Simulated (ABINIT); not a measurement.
Runs of ABINIT 10.8.3 (patched build) on B2Ru. It takes space group Pmmn (No. 59, orthorhombic). Conventional cell: a = 2.865 Å, b = 4.645 Å, c = 4.045 Å, α = 90.00°, β = 90.00°, γ = 90.00°. Ru (site symmetry mm2) has 8 B at 2.16 to 2.25 Å as nearest neighbours. B (site symmetry m) has 3 B at 1.77 to 1.90 Å as nearest neighbours. 

```csv
task,level,potentials or basis,cell,k mesh,cutoff (eV),cell freedom (optcell),optimiser (ionmov),cutoff smearing ecutsm (Ha),force stop (Ha/bohr),fine-grid cutoff,gap on the mesh (eV),pressure (GPa),largest force (eV/Å)
relaxation of cell and atoms,LDA,JTH PAW LDA v2.0,relaxed,7 × 4 × 5,408,2,2,0.5,2e-05,816.342 eV,none,0.0,-
phonons,LDA,JTH PAW LDA v2.0,cell relaxed at zero pressure by an earlier run,"8 × 4 × 6, shifted",408,-,-,0.5,-,816.342 eV,-,0.0,(a)
optical spectrum,PBEsol,PseudoDojo NC SR PBEsol v0.4.1 standard,as given,"10 × 8 × 8, shifted",1034,-,-,-,-,-,-,-4.6,0.52
single point,PBEsol,PseudoDojo NC SR PBEsol v0.4.1 standard,as given,7 × 4 × 5,1034,-,-,-,-,-,none,-4.6,0.49
single point,LDA,JTH PAW LDA v2.0,cell relaxed,7 × 4 × 5,408,-,-,-,-,816.342 eV,none,-0.2,-
```

Alike in all rows: no spin polarisation; smearing fermi-dirac 0.05 eV.

**Question.** Fill in the values left out.

**Answer.** (a) 0.06.

Caveats: the atomic spheres overlap (some runs); the mesh is coarse for a metal's response (some runs); the intraband (Drude) term is left out (some runs); spectra need much finer meshes, so this one isn't converged (some runs); independent-particle spectra lack excitons (some runs).

A k mesh can miss the band edges, and the runs leave out spin-orbit coupling on Ru.

A gap of «none» marks a metal or a gap under the smearing width.

Cost: 5 timed runs behind this took 11 s to 3.4 min of wall time each (median 2.3 min), on 4 MPI ranks of Arm Neoverse V2 or Intel Xeon Platinum 8488C (Sapphire Rapids). Of these: LDA single point (6 atoms), 11 s; PBEsol single point (6 atoms), 42 s; LDA cell relaxation (6 atoms), 2.3 min; LDA phonon run, 2.6 min. Each time covers all that its run computed. The hosts were shared with other jobs.
